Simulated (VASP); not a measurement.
Wanted: the native input for a VASP 6.6.1 run.

```
Task                   : band structure
Functional             : LDA
Potentials or basis    : VASP PAW LDA potentials, release 64 (Al, Mg, C)
Cutoff                 : 520 eV
k mesh                 : 8 × 8 × 6
Occupations            : gaussian, width 0.02 eV
Spin                   : no spin polarisation
Further INCAR settings : ALGO = Normal; EDIFF = 1e-06
```

MgAl2C2:

```
Al Mg C
1.0
     3.37700    0.00000    0.00000
    -1.68850    2.92457    0.00000
     0.00000    0.00000    5.81700
Al Mg C
2 1 2
Direct
  0.66667 0.33333 0.62270
  0.33333 0.66667 0.37730
  0.00000 0.00000 0.00000
  0.66667 0.33333 0.26540
  0.33333 0.66667 0.73460
```

These files were run (other wordings do the same):

POSCAR

```
MgAl2C2
1.0
    3.3770000000      0.0000000000      0.0000000000
   -1.6885000000      2.9245677886      0.0000000000
    0.0000000000      0.0000000000      5.8170000000
Al Mg C
2 1 2
Direct
    0.6666666667      0.3333333333      0.6227000000
    0.3333333333      0.6666666667      0.3773000000
    0.0000000000      0.0000000000      0.0000000000
    0.6666666667      0.3333333333      0.2654000000
    0.3333333333      0.6666666667      0.7346000000
```

INCAR.step1

```
SYSTEM = MgAl2C2
PREC     = Accurate       ! precision mode
ENCUT    = 520            ! plane-wave cutoff, eV
EDIFF    = 1E-6           ! SCF threshold, eV
ISMEAR   = 0              ! smearing method
SIGMA    = 0.02           ! smearing width, eV
LREAL    = .False.        ! projectors in reciprocal space
LASPH    = .True.         ! aspherical terms in the spheres
NELM     = 100            ! most SCF steps
ALGO     = Normal         ! electronic algorithm
ISIF     = 2              ! what is computed and relaxed
LWAVE    = .False.        ! write WAVECAR
LCHARG   = .True.         ! write CHGCAR
```

KPOINTS.step1

```
regular mesh
0
Gamma
  8 8 6
  0 0 0
```

INCAR.step2

```
SYSTEM = MgAl2C2
PREC     = Accurate       ! precision mode
ENCUT    = 520            ! plane-wave cutoff, eV
EDIFF    = 1E-6           ! SCF threshold, eV
ISMEAR   = 0              ! smearing method
SIGMA    = 0.05           ! smearing width, eV
LREAL    = .False.        ! projectors in reciprocal space
LASPH    = .True.         ! aspherical terms in the spheres
NELM     = 100            ! most SCF steps
ALGO     = Normal         ! electronic algorithm
ISIF     = 2              ! what is computed and relaxed
LWAVE    = .False.        ! write WAVECAR
LCHARG   = .False.        ! write CHGCAR
ICHARG   = 11             ! starting density
```

KPOINTS.step2

```
path GMKGALHA,LM,KH
10
line-mode
reciprocal
 0.0000000000  0.0000000000  0.0000000000  G
 0.5000000000  0.0000000000  0.0000000000  M

 0.5000000000  0.0000000000  0.0000000000  M
 0.3333333333  0.3333333333  0.0000000000  K

 0.3333333333  0.3333333333  0.0000000000  K
 0.0000000000  0.0000000000  0.0000000000  G

 0.0000000000  0.0000000000  0.0000000000  G
 0.0000000000  0.0000000000  0.5000000000  A

 0.0000000000  0.0000000000  0.5000000000  A
 0.5000000000  0.0000000000  0.5000000000  L

 0.5000000000  0.0000000000  0.5000000000  L
 0.3333333333  0.3333333333  0.5000000000  H

 0.3333333333  0.3333333333  0.5000000000  H
 0.0000000000  0.0000000000  0.5000000000  A

 0.5000000000  0.0000000000  0.5000000000  L
 0.5000000000  0.0000000000  0.0000000000  M

 0.3333333333  0.3333333333  0.0000000000  K
 0.3333333333  0.3333333333  0.5000000000  H
```

Potentials or basis: VASP PAW LDA potentials, release 64 (Al, Mg, C).

The run is started by

```console
$ cat potpaw_LDA.64/Al/POTCAR potpaw_LDA.64/Mg/POTCAR potpaw_LDA.64/C/POTCAR > POTCAR
$ cp INCAR.step1 INCAR
$ cp KPOINTS.step1 KPOINTS
$ mpirun -np 1 vasp_std > vasp.out
$ cp INCAR.step2 INCAR
$ cp KPOINTS.step2 KPOINTS
$ mpirun -np 1 vasp_std > vasp.out
```

Results of the run:

```json
{
 "Band gap on the k mesh": "1.58 eV, indirect (least direct gap 2.59 eV)",
 "Band gap along the path": "1.58 eV, indirect (least direct gap 2.58 eV)"
}
```

Caveat: the log is that of the step along the path at fixed density, whose energy, stress, charges and moments have no meaning.

Run time: 56 s on 1 thread of Intel(R) Xeon(R) Platinum 8488C (Sapphire Rapids), with other jobs on the host, peak memory 0.2 GiB.
